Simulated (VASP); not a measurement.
Here is a VASP 6.6.1 calculation.

Contents of INCAR:

```
ALGO = Fast
EDIFF = 1E-6
ENCUT = 520
GGA = PE
ISIF = 2
ISMEAR = 0
LASPH = T
LCHARG = T
LELF = T
LREAL = F
LVHAR = T
LWAVE = F
NBANDS = 16
NELM = 60
PREC = Accurate
SIGMA = 0.05
```

Contents of KPOINTS:

```
k-points
0
Gamma
  8 8 8
```

Contents of POSCAR:

```
InP
1.0
    0.0000000000      2.7473437500      2.9305000000
    3.1136562500      0.0000000000      2.9305000000
    3.1136562500      2.7473437500      0.0000000000
In P
1 1
Direct
    0.0000000000      0.0000000000      0.0000000000
    0.7500000000      0.7500000000      0.7500000000
```

Potentials or basis: VASP PAW PBE potentials, release 64 (In_d, P).

The run is started by

```console
$ cat potpaw_PBE.64/In_d/POTCAR potpaw_PBE.64/P/POTCAR > POTCAR
$ mpirun -np 1 vasp_std > vasp.out
```

(1) Estimate the pressure.

(2) Predict the band gap on the k mesh.

## Answers

(1) 3.3 GPa.

(2) 0.41 eV, direct.

Caveat: spin-orbit coupling is left out, which moves the levels of the heavy elements.

Cost: the PBE single point behind this (2 atoms in its input) needed 49 s (wall time) on one MPI rank of Intel Xeon Platinum 8488C (Sapphire Rapids). The host was shared with other jobs, which can slow a run.
